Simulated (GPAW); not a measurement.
The system is ZrS2.

```
Zr S
1.0
     3.69138    0.00000    0.00000
    -1.84569    3.19683    0.00000
     0.00000    0.00000    6.04108
Zr S
1 2
Direct
  0.00000 0.00000 0.00000
  0.33333 0.66667 0.23791
  0.66667 0.33333 0.76209
```

The cell is a database's computed one.

| Quantity | Value |
| --- | --- |
| Program | GPAW 26.7.0 |
| Task | relaxation of cell and atoms |
| Functional | revPBE |
| Potentials or basis | the program's PAW data sets (release 1.2.1) made for this functional |
| Cutoff | 600 eV |
| Basis | pw |
| k mesh | 8 × 8 × 5 |
| Occupations | fermi-dirac, width 0.05 eV |
| Spin | no spin polarisation |

At the start: pressure 1.8 GPa; volume 23.76 Å³/atom.

Q: How do energy, volume and symmetry change on relaxing?

A: Over 15 steps the energy falls by 28.8 meV/atom and the volume is 30.58 Å³/atom (+28.7 %); space group P-3m1 (No. 164, to 0.05 Å).

The path:
| step | energy change (eV) | largest force (eV/Å) | pressure (GPa) | volume (Å³) |
| --- | --- | --- | --- | --- |
| 1 | 0.0000 | 0.0813 | 1.80 | 71.29 |
| 2 | -0.0033 | 0.0222 | 1.40 | 71.56 |
| 3 | -0.0095 | 0.1680 | 0.12 | 72.59 |
| 4 | -0.0110 | 0.1889 | -0.06 | 72.84 |
| 5 | -0.0230 | 0.2668 | -1.00 | 75.06 |
| 6 | -0.0374 | 0.2431 | -1.41 | 77.84 |
| 7 | -0.0545 | 0.0670 | -1.14 | 81.86 |
| 8 | -0.0600 | 0.0771 | -0.60 | 83.56 |
| 9 | -0.0630 | 0.1375 | -0.22 | 83.80 |
| 10 | -0.0692 | 0.2039 | 0.51 | 83.76 |
| 11 | -0.0742 | 0.1773 | 0.76 | 84.04 |
| 12 | -0.0796 | 0.0820 | 0.61 | 85.54 |
| 13 | -0.0833 | 0.0142 | 0.28 | 87.86 |
| 14 | -0.0856 | 0.0013 | 0.06 | 90.43 |
| 15 | -0.0864 | 0.0026 | 0.01 | 91.73 |

Final structure:
```xyz
3
Lattice="3.7078 0.0000 0.0000 -1.8539 3.2111 0.0000 0.0000 0.0000 7.7049" Properties=species:S:1:pos:R:3 pbc="T T T"
Zr    0.0000    0.0000    0.0000
S     0.0000    2.1407    1.4475
S     1.8539    1.0704    6.2574
```

Caveat: the real-space grid changes only in steps as the cell moves; the volume moved by over 15 % at a fixed basis, so the end points are rough; this functional lacks dispersion, which binds the layers, so the pressure and a relaxed spacing across them are unreliable, and here the layers came unbound.

Run time: the revPBE cell relaxation behind this (3 atoms in its input) took 8.4 min on one thread of Intel Xeon Platinum 8488C (Sapphire Rapids). The host was shared with other jobs.
